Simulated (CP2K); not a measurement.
The system is MgO2.

```
CELL_PARAMETERS angstrom
4.82861 0.00000 0.00000
0.00000 4.82861 0.00000
0.00000 0.00000 4.82861
ATOMIC_POSITIONS crystal
Mg 0.00000 0.00000 0.00000
Mg 0.50000 0.00000 0.50000
Mg 0.50000 0.50000 0.00000
Mg 0.00000 0.50000 0.50000
O 0.58942 0.91058 0.08942
O 0.91058 0.08942 0.58942
O 0.08942 0.58942 0.91058
O 0.41058 0.41058 0.41058
O 0.58942 0.58942 0.58942
O 0.91058 0.41058 0.08942
O 0.08942 0.91058 0.41058
O 0.41058 0.08942 0.91058
```

The cell is a database's computed one.

Base run:

| Item | Value |
| --- | --- |
| Program | CP2K 2026.2 |
| Functional | vdW-DF2 |
| Potentials or basis | POTENTIAL_UZH Mg GTH-PBE-q10, O GTH-PBE-q6; DZVP-MOLOPT-PBE-GTH basis |
| Density cutoff | 19048 eV |
| k mesh | 4 × 4 × 4 |
| Occupations | fermi-dirac, width 0.05 eV |
| Spin | no spin polarisation |

Its results: band gap on the k mesh 4.17 eV, indirect (least direct gap 4.36 eV); pressure 13.8 GPa; largest force 1.254 eV/Å.

**Question.** After a change of settings the same cell gave: band gap on the k mesh 3.76 eV, indirect (least direct gap 3.96 eV); pressure 5.1 GPa; largest force 0.006 eV/Å. Which change was it?
A. functional from vdW-DF2 to PBEsol
B. functional from vdW-DF2 to PW91
C. functional from vdW-DF2 to revPBE
D. functional from vdW-DF2 to r2SCAN

**Answer.** A.

Caveats: the potentials were made for another functional, which shifts forces and pressure; the basis of atomic orbitals isn't converged, which shifts pressures, moduli and gaps.

Runs at the PBE level aren't shown here.

Run times: 6 timed runs behind this (inputs of 12 atoms) took 41 s to 8.6 min of wall time each (median 62 s), on one thread of Arm Neoverse V2. For example: PBEsol single point, 46 s; revPBE single point, 53 s; PW91 single point, 70 s; vdW-DF2 single point, 77 s; r2SCAN single point, 8.6 min. Launch command: `OMP_NUM_THREADS=1 cp2k.psmp -i mgo2_scf.inp -o mgo2_scf.out`. Each time covers all that its run computed. The hosts were shared with other jobs, which can slow a run.
